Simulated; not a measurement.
MnCuO2 (Crednerite): the effect of exact exchange

The system is MnCuO2 (Crednerite).

```
Cu Mn O
1.0
     2.76500   -1.44200    0.00000
     2.76500    1.44200    0.00000
    -1.48671    0.00000    5.70755
Cu Mn O
1 1 2
Direct
  0.50000 0.50000 0.50000
  0.00000 0.00000 0.00000
  0.58400 0.58400 0.85700
  0.41600 0.41600 0.14300
```

Alike in all runs:

| Item | Value |
| --- | --- |
| Program | unnamed code |
| Task | single point |
| Functional | HSE06 form with a typed share of exact exchange |
| Potentials or basis | built-in PAW |
| Cutoff | 420 eV (not typed: the program's choice for these potentials) |
| k mesh | 5 × 5 × 3 |
| Occupations | fermi-dirac, width 0.05 eV |
| Spin | collinear spin, ferromagnetic start |
| Starting moments | [0.6, 4.0, 0.0, 0.0] μB |

```tsv
exact exchange	gap on the mesh (eV)	pressure (GPa)	largest force (eV/Å)
0.05	none	21.6	6.51
0.1	none	21.4	6.71
0.15	0.43	21.0	6.84
0.2	0.89	20.6	6.92
0.25	1.36	20.1	6.99
0.3	1.83	19.6	7.04
0.4	?	?	?
0.5	3.71	17.9	7.23
```

Task: What does the run with exact exchange 0.4 give?

Result: gap on the mesh 2.77 eV; pressure 18.7 GPa; largest force 7.14 eV/Å.

Worked out: A parabola through the other rows of the pressure, of slope -9.14 GPa per unit of exact exchange there, gives 18.8 GPa, against the run's 18.7. A parabola through the other rows of the largest force, of slope 0.729 eV/Å per unit of exact exchange there, gives 7.18 eV/Å, against the run's 7.14.

Caveats: all runs use coarse meshes; the magnetic or orbital state may not be the lowest; the cell's inner coordinates are idealised or old, which leaves forces on the atoms; only a ferromagnetic start was run, and an antiferromagnetic order may lie lower in energy; the PAW data sets come from PBE, with cores solved anew for the run's functional, which leaves a small shift of forces and pressure; the thresholds are loose for stress; odd divisions of the mesh miss points on the zone boundary, where band edges often lie, so the gap on the mesh can be too wide (some runs).

A k mesh can miss the band edges.

A gap of «none» marks a metal or a gap under the smearing width.

Run times: 8 timed runs behind this (inputs of 4 atoms) took 31 s to 1.9 min of wall time each (median 96 s), on 2 threads of various Intel Xeon processors. Launch command: `dft run input.yaml --threads 2 --pin off --max-ram 5632MiB --backend cpu --events-out ev --progress --plain --runs-dir out`. The hosts were shared, so the times are rough. The program was a development build.
